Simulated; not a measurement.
A run of the program is set up as follows.

The input input.yaml:

```yaml
crystal:
  lattice:
    - [2.878, 0.0, 0.0]
    - [0.0, 2.878, 0.0]
    - [0.0, 0.0, 2.878]
  atoms:
    - { symbol: Ga, position: [0.5, 0.5, 0.5] }
    - { symbol: Co, position: [0.0, 0.0, 0.0], spin: 3.0 }
hamiltonian:
  xc: pbe
  pseudopotentials: { kind: paw }
magnetization:
  spin_polarized: true
  initial_magnetization: 3.0
  spin_locking: { lock_magnetization: hard }
kpoints:
  mp_grid: { grid: [8, 8, 8] }
scf:
  occupations: { method: fermi_dirac, width: 0.05 }
  lower_state_search: "off"
output:
  forces: true
  stress: true
  eigenvalues: true
```

Potentials or basis: built-in PAW.

Command:

```bash
$ dft run input.yaml --threads 2 --pin off --max-ram 5632MiB --backend cpu --events-out ev --progress --plain --runs-dir out
```

Task: What does it give for the pressure?

Result: 36.8 GPa.

Caveat: the pressure on the cell as given is tens of GPa; the total moment is fixed, so each spin has its own Fermi level; the thresholds are loose for stress.

Run time: the PBE single point behind this (2 atoms in its input) took 2 s on 2 threads of AMD EPYC 7R43 (Zen 3), with a peak memory of 0.34 GiB. The host was shared, so the time is rough. The program was a development build.
